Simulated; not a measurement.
# CaGaSiH: stress in a strained cell

Aim: deform CaGaSiH (equal xx and yy strain of -2 %) and compute stress, forces and field gradients with LAPW, PAW and all-electron datasets made for the crystal.

Program: an electronic-structure code. Level of theory: DFT PBEsol, scalar-relativistic. These are calculated values, not measurements.

### Step 1. Starting point

It takes space group P3m1 (No. 156, trigonal). Conventional cell: a = 4.091 Å, b = 4.091 Å, c = 4.763 Å, α = 90.00°, β = 90.00°, γ = 120.00°. Ca (site symmetry 3m) has 3 H at 2.39 Å in its first shell of neighbours. Ga (site symmetry 3m) is surrounded by 1 H at 1.75 Å and 3 Si at 2.43 Å. Si (site symmetry 3m) has 3 Ga at 2.43 Å in its first shell of neighbours. H (site symmetry 3m) is surrounded by 1 Ga at 1.75 Å and 3 Ca at 2.39 Å.

As a file:

```cif
data_structure
_symmetry_space_group_name_H-M 'P 1'
_symmetry_Int_Tables_number 1
_cell_length_a 4.0911
_cell_length_b 4.0911
_cell_length_c 4.7628
_cell_angle_alpha 90.000
_cell_angle_beta 90.000
_cell_angle_gamma 120.000
_cell_volume 69.04
loop_
_atom_site_label
_atom_site_type_symbol
_atom_site_fract_x
_atom_site_fract_y
_atom_site_fract_z
_atom_site_occupancy
Ca1 Ca 0.33333 0.66667 0.00000 1
Ga1 Ga 0.00000 0.00000 0.55680 1
Si1 Si 0.66667 0.33333 0.43370 1
H1 H 0.00000 0.00000 0.92500 1
```

Atoms are numbered in the order of the input: Ca1, Ga2, Si3, H4.

### Step 2. After the deformation

Space group P3m1 before, P3m1 after.

### Step 3. LAPW, all electrons

input.yaml

```yaml
crystal:
  lattice:
    - [4.0092794727, 0.0, 0.0]
    - [-2.0046397364, 3.4721378743, 0.0]
    - [0.0, 0.0, 4.7628]
  atoms:
    - { symbol: Ca, position: [0.3333333333, 0.6666666667, 0.0] }
    - { symbol: Ga, position: [0.0, 0.0, 0.5568] }
    - { symbol: Si, position: [0.6666666667, 0.3333333333, 0.4337] }
    - { symbol: H, position: [0.0, 0.0, 0.925] }
kpoints:
  mp_grid: { grid: [8, 8, 6] }
  band_path:
    path:
      - [0.0, 0.0, 0.0]
      - [0.5, 0.0, 0.0]
      - [0.3333333333, 0.3333333333, 0.0]
      - [0.0, 0.0, 0.0]
      - [0.0, 0.0, 0.5]
      - [0.5, 0.0, 0.5]
      - [0.3333333333, 0.3333333333, 0.5]
      - [0.0, 0.0, 0.5]
      - [0.5, 0.0, 0.5]
    npoints: 5
scf:
  occupations: { method: fermi_dirac, width: 0.02 }
hamiltonian:
  xc: pbesol
  pseudopotentials: { kind: all_electron, lapw: { basis_error: 0.001 } }
output:
  forces: true
  stress: true
  eigenvalues: true
```

Command:

```sh
dft run input.yaml --threads 1 --pin off --max-ram 4096MiB --backend cpu --events-out ev --progress --plain --runs-dir out
```

What it wrote, shortened:

```text
[...]
Pseudopotentials: kind: all_electron
Pseudopotential: Ca, LAPW, valence charge 18, Koelling and Harmon's equation, gaussian nucleus
Pseudopotential: Ga, LAPW, valence charge 21, Koelling and Harmon's equation, gaussian nucleus
Pseudopotential: Si, LAPW, valence charge 12, Koelling and Harmon's equation, gaussian nucleus
Pseudopotential: H, LAPW, valence charge 1, Koelling and Harmon's equation, gaussian nucleus
Functional definition: PBEsol
[...]
Crystal: 4 atoms, lattice volume = 66.302 Å³
Basis set: ecut = 356.05340534389074 eV, 1023 PW (Γ), exchange–correlation at level 2
Bands: 32, of which v1, the nominal top of the filled ones, is band 26 counted from 1 (25 counted from 0)
Symmetry: 6 space group operations
Space group: P3m1 (ITA 156), of the structure as read, at distance tolerance 4.0e-5 Å
k-points: 50 of 384 (time reversal used)
[...]
SCF iter   1: F=—  HF=-79247.095635 eV  |F-HF|=—  |Δ(HF+E_count)|=         —  Δρ=3.69e-2  dr2=1.00e0  ethr=1.92e-3  ⟨swp⟩=2.0  Hψ=10411  notcnv=0
[...]
the basis was enlarged: its passes take 212.7 KiB over the memory plan, 1 of 1 planned eigensolver slots
[...]
SCF iter   9: F=-79246.678620 eV  HF=-79246.678620 eV  |F-HF|=1.67e-9  |Δ(HF+E_count)|=   5.39e-8  Δρ=2.59e-6  dr2=4.95e-9  ethr=1.55e-10  ⟨swp⟩=3.0  Hψ=4632  notcnv=0
[...]
NSCF: frozen V_eff on 41 k-points
SCF converged after 9 iterations
Free energy (F): -79246.678620 eV
[...]
E sigma→0 (E₀):  -79246.678612 eV
Entropy (-TS):   -0.000016 eV (-0.004 meV/atom)
Fermi energy:    9.585259 eV
[...]
--- Forces (eV/Å), atoms counted from 1 ---
  atom   1  Ca    -0.00000000     0.00000000    -0.04095650
  atom   2  Ga    -0.00000000     0.00000000     0.02498564
  atom   3  Si     0.00000000     0.00000000    -0.00957560
  atom   4  H      0.00000000    -0.00000000     0.02555233
[...]
--- Stress (GPa, compression-positive) ---
        1.745453       0.000000      -0.000000
       -0.000000       1.745453       0.000000
        0.000000       0.000000      -1.461146
  P = ⅓ Tr σ = 0.6766 GPa (6.766 kbar)
--- Band table (eV; the first three rows and the last of 50) ---
[...]
```

Run time: 89 s. Hardware: 1 thread of Arm Neoverse V1, shared host; peak memory 0.5 GiB.

Read from it: pressure 0.68 GPa; gap 0.20 eV, indirect from A to M; largest force 0.041 eV/Å.

### Step 4. Frozen-core PAW

input.yaml

```yaml
crystal:
  lattice:
    - [4.0092794727, 0.0, 0.0]
    - [-2.0046397364, 3.4721378743, 0.0]
    - [0.0, 0.0, 4.7628]
  atoms:
    - { symbol: Ca, position: [0.3333333333, 0.6666666667, 0.0] }
    - { symbol: Ga, position: [0.0, 0.0, 0.5568] }
    - { symbol: Si, position: [0.6666666667, 0.3333333333, 0.4337] }
    - { symbol: H, position: [0.0, 0.0, 0.925] }
kpoints:
  mp_grid: { grid: [8, 8, 6] }
scf:
  occupations: { method: fermi_dirac, width: 0.02 }
hamiltonian:
  xc: pbesol
  pseudopotentials: { kind: paw }
output:
  forces: true
  stress: true
  eigenvalues: true
  efg: { contact_densities: true }
```

Command:

```sh
dft run input.yaml --threads 1 --pin off --max-ram 4096MiB --backend cpu --events-out ev --progress --plain --runs-dir out
```

What it wrote, shortened:

```text
[...]
Pseudopotentials: kind: paw
Pseudopotential: Ca, paw, valence charge 10, recommended cutoff 420 eV (normal)
Pseudopotential: Ga, paw, valence charge 13, recommended cutoff 420 eV (normal)
Pseudopotential: Si, paw, valence charge 4, recommended cutoff 420 eV (normal)
Pseudopotential: H, paw, valence charge 1, recommended cutoff 420 eV (normal)
[... 1 set-up line as earlier in the session ...]
[...]
Crystal: 4 atoms, lattice volume = 66.302 Å³
Basis set: ecut = 420 eV, 1323 PW (Γ), exchange–correlation on 54×54×64 points (8 copies of the dense FFT grid, shifted against one another)
Bands: 18, of which v1, the nominal top of the filled ones, is band 14 counted from 1 (13 counted from 0)
[... 2 set-up lines as earlier in the session ...]
k-points: 50 of 384 (time reversal used)
[...]
  P = ⅓ Tr σ = 0.6949 GPa (6.949 kbar)
--- PAW observables at the nuclei: V_zz in 10²¹ V/m², potentials from the cell's mean, atoms counted from 1 ---
  atom   1  Ca V_zz =    +1.577658   η = 0.0000   by run symmetry: allowed
            electrostatic potential = -2214.401409 V   contact ρ = 41137.680644 e/Å³
  atom   2  Ga V_zz =    +7.595814   η = 0.0000   by run symmetry: allowed
            electrostatic potential = -4130.635278 V   contact ρ = 187049.349970 e/Å³
  atom   3  Si V_zz =    -1.406874   η = 0.0000   by run symmetry: allowed
            electrostatic potential = -1360.567898 V   contact ρ = 12761.955695 e/Å³
  atom   4  H  V_zz =    +0.277049   η = 0.0000   by run symmetry: allowed
            electrostatic potential = -42.637637 V   contact ρ = 2.703751 e/Å³
--- Band table (eV; the first three rows and the last of 50) ---
  k-point 0: bands = ["-32.6737", "-13.8504", "-13.7245", "-13.7245", "-6.7845", "-6.7262", "-6.7262", "-6.6635", "-6.6635", "-2.5723", "3.5220", "5.8920", "7.5942", "7.5942", "9.6590", "11.3557", "11.3557", "11.8876"]
[...]
```

Wall time 8.8 s (1 thread of Arm Neoverse V1, shared host); peak memory 0.41 GiB.

Read from it: pressure 0.69 GPa; gap on the k mesh 0.19 eV; largest force 0.043 eV/Å; Vzz Ca1 1.58 (η = 0.00), Ga2 7.60 (η = 0.00), Si3 -1.41 (η = 0.00), H4 0.28 (η = 0.00) (10²¹ V/m²).

### Step 5. Datasets made for this crystal

input.yaml: that of step 4 with these lines changed.

```diff
@@ -16,3 +16,3 @@
   xc: pbesol
-  pseudopotentials: { kind: paw }
+  pseudopotentials: { kind: all_electron, datasets: crystal }
 output:
```

Command:

```sh
dft run input.yaml --threads 1 --pin off --max-ram 4096MiB --backend cpu --events-out ev --progress --plain --runs-dir out
```

What it wrote, shortened:

```text
[...]
[... 1 set-up line as earlier in the session ...]
Pseudopotential: Ca, paw, valence charge 10, recommended cutoff 360 eV (normal), Koelling and Harmon's equation, gaussian nucleus
Pseudopotential: Ga, paw, valence charge 13, recommended cutoff 360 eV (normal), Koelling and Harmon's equation, gaussian nucleus
Pseudopotential: Si, paw, valence charge 4, recommended cutoff 360 eV (normal), Koelling and Harmon's equation, gaussian nucleus
Pseudopotential: H, paw, valence charge 1, recommended cutoff 360 eV (normal), Koelling and Harmon's equation, gaussian nucleus
[... 1 set-up line as earlier in the session ...]
[...]
Crystal: 4 atoms, lattice volume = 66.302 Å³
Basis set: ecut = 360 eV, 1023 PW (Γ), exchange–correlation on 50×50×60 points (8 copies of the dense FFT grid, shifted against one another)
Bands: 18, of which v1, the nominal top of the filled ones, is band 14 counted from 1 (13 counted from 0)
[...]
  P = ⅓ Tr σ = 0.6768 GPa (6.768 kbar)
--- PAW observables at the nuclei: V_zz in 10²¹ V/m², potentials from the cell's mean, atoms counted from 1 ---
  atom   1  Ca V_zz =    +1.577458   η = 0.0000   by run symmetry: allowed
            electrostatic potential = -2213.077948 V   contact ρ = 41181.674329 e/Å³
  atom   2  Ga V_zz =    +7.599677   η = 0.0000   by run symmetry: allowed
            electrostatic potential = -4129.012774 V   contact ρ = 187117.340971 e/Å³
  atom   3  Si V_zz =    -1.467396   η = 0.0000   by run symmetry: allowed
            electrostatic potential = -1358.975596 V   contact ρ = 12770.845090 e/Å³
  atom   4  H  V_zz =    +0.276433   η = 0.0000   by run symmetry: allowed
            electrostatic potential = -42.654854 V   contact ρ = 2.708259 e/Å³
--- Band table (eV; the first three rows and the last of 50) ---
  k-point 0: bands = ["-31.5344", "-12.7063", "-12.5823", "-12.5823", "-5.6298", "-5.5740", "-5.5740", "-5.5102", "-5.5102", "-1.4316", "4.6620", "7.0318", "8.7344", "8.7344", "10.8024", "12.4979"]
[...]
```

Wall time 26 s (1 thread of Arm Neoverse V1, shared host); peak memory 0.76 GiB.

In short: pressure 0.68 GPa; gap on the k mesh 0.20 eV; largest force 0.041 eV/Å; Vzz Ca1 1.58 (η = 0.00), Ga2 7.60 (η = 0.00), Si3 -1.47 (η = 0.00), H4 0.28 (η = 0.00) (10²¹ V/m²).

### Step 6. Stress and forces compared

Stress (GPa, compression positive):

```tsv
method	xx	yy	zz	yz	xz	xy
LAPW	1.75	1.75	-1.46	0.00	0.00	0.00
PAW	1.77	1.77	-1.45	0.00	0.00	0.00
crystal datasets	1.75	1.75	-1.46	0.00	0.00	0.00
```

Forces (eV/Å):

```tsv
atom	LAPW x	LAPW y	LAPW z	PAW x	PAW y	PAW z	crystal datasets x	crystal datasets y	crystal datasets z
Ca1	0.000	0.000	-0.041	0.000	0.000	-0.043	0.000	0.000	-0.041
Ga2	0.000	0.000	0.025	0.000	0.000	0.025	0.000	0.000	0.025
Si3	0.000	0.000	-0.010	0.000	0.000	-0.009	0.000	0.000	-0.010
H4	0.000	0.000	0.026	0.000	0.000	0.027	0.000	0.000	0.026
```

| method | pressure (GPa) | gap on the k mesh (eV) | largest force (eV/Å) | Vzz Ca1 (10²¹ V/m²) | Vzz Ga2 (10²¹ V/m²) | Vzz Si3 (10²¹ V/m²) | SCF cycles, by the record's count |
| --- | --- | --- | --- | --- | --- | --- | --- |
| LAPW | 0.68 | 0.20 | 0.041 | – | – | – | 9 |
| PAW | 0.69 | 0.19 | 0.043 | 1.58 | 7.60 | -1.41 | 7 |
| crystal datasets | 0.68 | 0.20 | 0.041 | 1.58 | 7.60 | -1.47 | 8 |

### Step 7. Outcome

| quantity | value |
| --- | --- |
| pressure | LAPW 0.68, PAW 0.69, crystal datasets 0.68 GPa |
| largest shear or deviatoric stress (LAPW) | 2.14 GPa |

In words: The largest part of the stress beyond the pressure is 2.14 GPa in size, in the zz component; the atoms are carried along and not relaxed. No run of the undeformed cell stands beside it, so pressure and stress hold what the given cell had before the change, as far as its symmetry allows. PAW: stress within 0.02 GPa of LAPW, forces within 2 meV/Å. Crystal datasets: stress within 0.01 GPa of LAPW, forces within 1 meV/Å.
